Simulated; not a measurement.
## Strain and the gap of LaOF (R-3m)

A 6-atom cell of LaOF started from a crystallographic database, relaxed with r2SCAN in a plane-wave code. The symmetry is R-3m (No. 166, trigonal); conventional cell a = 4.050 Å, c = 20.215 Å, 15.95 Å³ an atom. La is surrounded by 4 O at 2.41–2.42 Å and 4 F at 2.58–2.60 Å; O is surrounded by 4 La at 2.41–2.42 Å; F is surrounded by 4 La at 2.58–2.60 Å.

The axes x, y and z are those of this cell:
```yaml
crystal:
  lattice:
    - [2.02477, 1.16900, 6.73820]
    - [-2.02477, 1.16900, 6.73820]
    - [0.00000, -2.33800, 6.73820]
  atoms:
    - { symbol: La, position: [0.25814, 0.25814, 0.25814] }
    - { symbol: La, position: [0.74186, 0.74186, 0.74186] }
    - { symbol: O, position: [0.37724, 0.37724, 0.37724] }
    - { symbol: O, position: [0.62276, 0.62276, 0.62276] }
    - { symbol: F, position: [0.12932, 0.12932, 0.12932] }
    - { symbol: F, position: [0.87068, 0.87068, 0.87068] }
```

Unstrained: The PBE gap is direct at Γ–S₀ (0.97 of the way from Γ): 4.249 eV. The r2SCAN gap is direct at Γ–S₀ (0.97 of the way from Γ): 4.666 eV. The HSE06 gap is direct at Γ–S₀ (0.97 of the way from Γ): 5.852 eV. Meshes: PBE 8×8×8, r2SCAN 8×8×8, HSE06 4×4×4. Strains are changes of length per length. After each strain the atoms were relaxed again with r2SCAN in this cell and within any symmetry left, so distortions that break it or need a larger cell weren't tested; points keep the names that they have in the unstrained zone. No spin polarisation and no zero-point or thermal motion.

Changes of the least gap in eV (an overlap counts as a negative gap):

| strain | volume change (%) | space group | PBE | r2SCAN | HSE06 | energy rise, r2SCAN (meV/atom) |
| --- | --- | --- | --- | --- | --- | --- |
| uniaxial +3.68 % along y | +3.7 | C2/m | -0.052 | -0.048 | -0.043 | 12.1 |
| isotropic +0.71 % on every length | +2.1 | R-3m | -0.028 | -0.025 | -0.021 | 2.6 |

Uniaxial +3.68 % along y, other directions held. HSE06: the gap goes from 5.852 to 5.809 eV (-0.043 eV); least and direct gap lie within 0.04 eV, so its kind isn't settled. Stress change with r2SCAN, compression positive: xx -2.72, yy -6.28, zz -2.72, yz +0.36 GPa.

Isotropic +0.71 % on every length. HSE06: the gap goes from 5.852 to 5.831 eV (-0.021 eV). Stress change with r2SCAN, compression positive: xx -2.43, yy -2.43, zz -2.31 GPa. For HSE06, dE_g/d ln V = -1.0 eV over this step.

Spin-orbit coupling is left out.

Where an edge lies off the special points, it is a point of the mesh or the k point where a search put PBE's edge or least direct gap, reused for the other functionals, whose own edges may lie a little apart.

Wall time of the runs with 6 atoms in the input: PBE single point (3 runs), 4 to 9 s each; r2SCAN single point (3 runs), 11 to 28 s each; HSE06 single point (3 runs), 1.7 to 2.4 min each. They ran on 4 threads of Arm Neoverse V1. Launch command: `dft run input.yaml --threads 4 --pin off --max-ram 4608MiB --backend cpu --events-out ev --progress --plain --runs-dir out`. This isn't a like-for-like benchmark. The hosts were shared, so the times are rough. The program was a development build.
